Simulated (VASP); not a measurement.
# LiHF2 in VASP: one cell, several levels of theory

LiHF2 (database structure) is computed at one geometry. Runs: PBE, r2SCAN. The results are then set beside those of the unnamed code for the same cell.

Program: VASP 6.6.1. PAW datasets, plane waves. Computed at 0 K without zero-point motion; spin polarisation is off.

## (1) Starting point

The cell comes from an earlier relaxation with r2SCAN+rVV10 in another program, then strained, with the atoms relaxed again.

Space group R-3m (No. 166), trigonal; conventional cell a = 2.935 Å, c = 13.093 Å, 8.14 Å³ an atom. Near Li stand 6 F at 1.99 Å; near H stand 2 F at 1.13 Å; near F stand 1 H at 1.13 Å.

Coordinates:

```cif
data_structure
_symmetry_space_group_name_H-M 'R-3m:H'
_symmetry_Int_Tables_number 166
_cell_length_a 2.9354
_cell_length_b 2.9354
_cell_length_c 13.0934
_cell_angle_alpha 90.000
_cell_angle_beta 90.000
_cell_angle_gamma 120.000
_cell_volume 97.71
loop_
_atom_site_label
_atom_site_type_symbol
_atom_site_symmetry_multiplicity
_atom_site_Wyckoff_symbol
_atom_site_fract_x
_atom_site_fract_y
_atom_site_fract_z
_atom_site_occupancy
Li1 Li 3 a 0.00000 0.00000 0.00000 1
H1 H 3 b 0.66667 0.33333 0.83333 1
F1 F 6 c 0.66667 0.33333 0.74673 1
```

## (2) Single point with PBE

INCAR reads:

```
ENCUT = 520.000000
SIGMA = 0.020000
EDIFF = 1.00e-07
GGA = PE
PREC = Accurate
IBRION = -1
ISIF = 2
ISMEAR = -1
NBANDS = 17
NELM = 120
NSW = 0
LASPH = .TRUE.
LCHARG = .FALSE.
LWAVE = .FALSE.
LREAL = .FALSE.
```

KPOINTS reads:

```
KPOINTS created by Atomic Simulation Environment
0
Gamma
10 10 10
0 0 0
```

KPOINTS_OPT reads:

```
special points
9
Reciprocal
0.0000000000 0.0000000000 0.0000000000 1
0.5000000000 0.5000000000 0.5000000000 1
0.8082027842 0.1917972158 0.5000000000 1
0.5000000000 -0.1917972158 0.1917972158 1
0.5000000000 0.0000000000 0.0000000000 1
0.3458986079 -0.3458986079 0.0000000000 1
0.6541013921 0.0000000000 0.3458986079 1
0.5000000000 0.0000000000 0.5000000000 1
0.3854170000 0.4479170000 0.4479170000 1
```

POSCAR reads:

```
Li H  F
 1.0000000000000000
     1.4677011469565828    0.8473776522687682    4.3644586948175181
    -1.4677011469565828    0.8473776522687682    4.3644586948175181
    -0.0000000000000000   -1.6947553045871482    4.3644586948078867
 Li  H   F
   1   1   2
Cartesian
  0.0000000000000000 -0.0000000000000000  0.0000000000000000
  0.0000000000000001 -0.0000000000248060  6.5466880422214597
 -0.0000000000000000 -0.0000000000205096  5.4127922681767231
  0.0000000000000001 -0.0000000000291023  7.6805838162661981
```

The run uses the recommended PBE PAW datasets (18 valence electrons a neutral cell).

On the command line:

```bash
$ mpirun -np 1 vasp_std
```

Standard output, without the iteration lines:

```text
POSCAR found type information on POSCAR LiH F
 POSCAR found :  3 types and       4 ions
 LDA part: xc-table for (Slater+PW92), standard interpolation
 POSCAR, INCAR and KPOINTS ok, starting setup
 FFT: planning ... GRIDC
 FFT: planning ... GRID_SOFT
 FFT: planning ... GRID
 WAVECAR not read
 entering main loop
 Start KPOINTS_OPT (optional k-point list driver)
k-point batch [1-9\9]
```

OSZICAR:

```text
N       E                     dE             d eps       ncg     rms          rms(c)
DAV:   1     0.815245036130E+02    0.81525E+02   -0.95433E+03  3952   0.105E+03
DAV:   2    -0.156408343396E+02   -0.97165E+02   -0.94488E+02  5107   0.252E+02
DAV:   3    -0.192551480965E+02   -0.36143E+01   -0.35970E+01  4855   0.442E+01
DAV:   4    -0.193438616583E+02   -0.88714E-01   -0.88647E-01  4648   0.743E+00
DAV:   5    -0.193462583012E+02   -0.23966E-02   -0.23965E-02  4626   0.102E+00    0.653E+00
DAV:   6    -0.182099486264E+02    0.11363E+01   -0.22982E+00  4094   0.136E+01    0.206E+00
DAV:   7    -0.181838304151E+02    0.26118E-01   -0.10177E-01  5020   0.277E+00    0.131E+00
DAV:   8    -0.181853132722E+02   -0.14829E-02   -0.42665E-02  4640   0.213E+00    0.163E-01
DAV:   9    -0.181864460612E+02   -0.11328E-02   -0.46639E-03  4500   0.565E-01    0.824E-02
DAV:  10    -0.181868151033E+02   -0.36904E-03   -0.29508E-04  4120   0.179E-01    0.239E-02
DAV:  11    -0.181868719443E+02   -0.56841E-04   -0.79174E-05  4308   0.732E-02    0.156E-02
DAV:  12    -0.181868803609E+02   -0.84166E-05   -0.15948E-05  4122   0.322E-02    0.494E-03
DAV:  13    -0.181868802444E+02    0.11657E-06   -0.85222E-07  5347   0.901E-03    0.119E-03
DAV:  14    -0.181868803615E+02   -0.11717E-06   -0.11177E-07  3838   0.309E-03    0.232E-04
DAV:  15    -0.181868803626E+02   -0.10541E-08   -0.52751E-09  2121   0.705E-04
   1 F= -.18186880E+02 E0= -.18186880E+02  d E =-.100804E-14
       N       E                     dE             ncg
DAV:   1     0.178370047508E+04   -0.64463E+04      306
DAV:   2     0.869036078649E+03   -0.91466E+03      404
DAV:   3     0.833249462577E+03   -0.35787E+02      401
DAV:   4     0.832857698515E+03   -0.39176E+00      369
DAV:   5     0.832850576589E+03   -0.71219E-02      368
DAV:   6     0.832850380120E+03   -0.19647E-03      366
DAV:   7     0.832850374366E+03   -0.57539E-05      402
DAV:   8     0.832850374207E+03   -0.15895E-06      366
DAV:   9     0.832850374205E+03   -0.20736E-08      266
```

The lines after F= are the extra pass for the points of KPOINTS_OPT, at fixed density; their E is not a total energy.

Parts of OUTCAR:

```text
k-points           NKPTS =    116   k-points in BZ     NKDIM =    116   number of bands    NBANDS=     17

   NELECT =      18.0000    total number of electrons

   dimension x,y,z NGX =    36 NGY =   36 NGZ =   36
   dimension x,y,z NGXF=    72 NGYF=   72 NGZF=   72

  energy-cutoff  :      520.00
  volume of cell :       32.57
      direct lattice vectors                 reciprocal lattice vectors
     1.467701147  0.847377652  4.364458695     0.340668808  0.196685228  0.076374496
    -1.467701147  0.847377652  4.364458695    -0.340668808  0.196685228  0.076374496
     0.000000000 -1.694755305  4.364458695     0.000000000 -0.393370456  0.076374496

 k-points in reciprocal lattice and weights: KPOINTS created by Atomic Simulation Env
   0.00000000  0.00000000  0.00000000       0.001
   0.10000000  0.00000000  0.00000000       0.006
   0.20000000  0.00000000  0.00000000       0.006
   0.30000000  0.00000000  0.00000000       0.006
   0.40000000  0.00000000  0.00000000       0.006
   0.50000000  0.00000000  0.00000000       0.003
   0.10000000  0.10000000  0.00000000       0.006
   0.20000000  0.10000000 -0.00000000       0.012
[... 108 more k-points ...]

 E-fermi :  -2.0006

 k-point     1 :       0.0000    0.0000    0.0000
  band No.  band energies     occupation
      1     -43.1256      2.00000
      2     -23.7651      2.00000
      3     -22.2760      2.00000
      4      -8.4030      2.00000
      5      -3.0246      2.00000
      6      -3.0246      2.00000
      7      -2.8932      2.00000
      8      -2.8181      2.00000
      9      -2.8181      2.00000
     10       5.8239      0.00000
     11      10.5877      0.00000
     12      14.6476      0.00000
     13      15.9813      0.00000
     14      17.7714      0.00000
     15      17.7714      0.00000
     16      21.5518      0.00000
     17      21.5518      0.00000

 k-point     2 :       0.1000    0.0000    0.0000
  band No.  band energies     occupation
      1     -43.1228      2.00000
      2     -23.7357      2.00000
      3     -22.2620      2.00000
      4      -8.3550      2.00000
      5      -3.2957      2.00000
      6      -3.0626      2.00000
      7      -3.0094      2.00000
      8      -2.8556      2.00000
      9      -2.8353      2.00000
     10       6.1325      0.00000
     11      10.9111      0.00000
     12      14.5459      0.00000
     13      15.8135      0.00000
     14      17.6134      0.00000
     15      17.7364      0.00000
     16      19.4657      0.00000
     17      21.5673      0.00000

 k-point     3 :       0.2000    0.0000    0.0000
  band No.  band energies     occupation
      1     -43.1152      2.00000
      2     -23.6557      2.00000
      3     -22.2248      2.00000
      4      -8.2278      2.00000
      5      -3.8891      2.00000
      6      -3.3211      2.00000
      7      -3.1565      2.00000
      8      -2.9566      2.00000
      9      -2.9183      2.00000
     10       6.9148      0.00000
     11      11.7534      0.00000
     12      14.1183      0.00000
     13      15.5495      0.00000
     14      16.9641      0.00000
     15      17.5920      0.00000
     16      17.6471      0.00000
     17      21.5036      0.00000

 k-point     4 :       0.3000    0.0000    0.0000
  band No.  band energies     occupation
      1     -43.1058      2.00000
      2     -23.5530      2.00000
      3     -22.1800      2.00000
      4      -8.0701      2.00000
      5      -4.5125      2.00000
      6      -3.7125      2.00000
      7      -3.2618      2.00000
      8      -3.0874      2.00000
      9      -3.0141      2.00000
     10       7.8890      0.00000
     11      12.6147      0.00000
     12      13.4043      0.00000
     13      15.3750      0.00000
     14      16.2071      0.00000
     15      16.7001      0.00000
     16      17.5422      0.00000
     17      21.3040      0.00000

 k-point     5 :       0.4000    0.0000    0.0000
  band No.  band energies     occupation
      1     -43.0982      2.00000
      2     -23.4664      2.00000
      3     -22.1444      2.00000
      4      -7.9441      2.00000
      5      -4.9650      2.00000
      6      -4.0040      2.00000
      7      -3.3358      2.00000
      8      -3.2005      2.00000
      9      -3.0988      2.00000
     10       8.8008      0.00000
     11      11.9795      0.00000
     12      13.7611      0.00000
     13      15.4655      0.00000
     14      15.9250      0.00000
     15      16.2601      0.00000
     16      17.4637      0.00000
     17      19.9242      0.00000

 k-point     6 :       0.5000    0.0000    0.0000
  band No.  band energies     occupation
      1     -43.0953      2.00000
      2     -23.4326      2.00000
      3     -22.1308      2.00000
      4      -7.8971      2.00000
      5      -5.1287      2.00000
      6      -4.1075      2.00000
      7      -3.3599      2.00000
      8      -3.2470      2.00000
      9      -3.1339      2.00000
     10       9.2659      0.00000
     11      11.4576      0.00000
     12      13.9760      0.00000
     13      15.6541      0.00000
     14      15.6795      0.00000
     15      16.3305      0.00000
     16      17.4356      0.00000
     17      19.3032      0.00000

 k-point     7 :       0.1000    0.1000    0.0000
  band No.  band energies     occupation
      1     -43.1228      2.00000
      2     -23.7291      2.00000
      3     -22.2715      2.00000
      4      -8.3268      2.00000
      5      -3.2229      2.00000
      6      -3.1391      2.00000
      7      -3.1002      2.00000
      8      -2.8649      2.00000
      9      -2.7752      2.00000
     10       6.1734      0.00000
     11      10.8544      0.00000
     12      14.5764      0.00000
     13      15.8602      0.00000
     14      17.6335      0.00000
     15      17.7005      0.00000
     16      19.3487      0.00000
     17      21.8211      0.00000

[... the tables of k-points 8 to 116 left out ...]

  Total        0.7466786      0.7466786      1.2826792      0.0000000     -0.0000000      0.0000000
  in kB       36.7322885     36.7322885     63.1004338      0.0000000     -0.0000000      0.0000000
  external PRESSURE =      45.5216702 kB  Pullay stress =       0.0000000 kB

 POSITION                                       TOTAL-FORCE (eV/Angst)
 -----------------------------------------------------------------------------------
      0.00000      0.00000      0.00000        -0.000000      0.000000      0.000000
      0.00000     -0.00000      6.54669         0.000000     -0.000000      0.000000
      0.00000     -0.00000      5.41279        -0.000000      0.000000     -0.177117
      0.00000     -0.00000      7.68058        -0.000000     -0.000000      0.177117
 -----------------------------------------------------------------------------------
    total drift:                               -0.000000      0.000000      0.000000

  FREE ENERGIE OF THE ION-ELECTRON SYSTEM (eV)
  ---------------------------------------------------
  free  energy   TOTEN  =       -18.1868803626 eV

  energy  without entropy=      -18.1868803626  energy(sigma->0) =      -18.18688036
```

Hardware: 1 MPI rank of Intel Xeon Platinum 8488C, shared host.

The levels at the points of KPOINTS_OPT are read from vasprun.xml.

Near the gap, in eV above the top of the last filled band v; c is the band after it:

```csv
point,v−1,v,c,c+1
Γ,-0.20,-0.20,8.44,13.20
T,0.00,0.00,9.40,12.55
H_2,-0.90,-0.54,14.22,14.60
H_0,-0.90,-0.54,14.22,14.60
L,-0.63,-0.52,11.88,14.07
S_0,-1.21,-0.48,14.26,14.57
S_2,-1.21,-0.48,14.26,14.57
```

The PBE gap is 8.44 eV and indirect ((0.39, 0.45, 0.45) to Γ), with 8.64 eV as the least direct one. The pressure is 4.55 GPa, and the largest force is 0.177 eV/Å, on atom 3 (F).

(Continued in part 2 of 2.)

Wall-clock times with 4 atoms in the input: PBE single point, 93 s; r2SCAN single point, 5.7 min. They ran on one MPI rank of Intel Xeon Platinum 8488C. Each time covers all that its run computed. The machines were shared with other jobs.
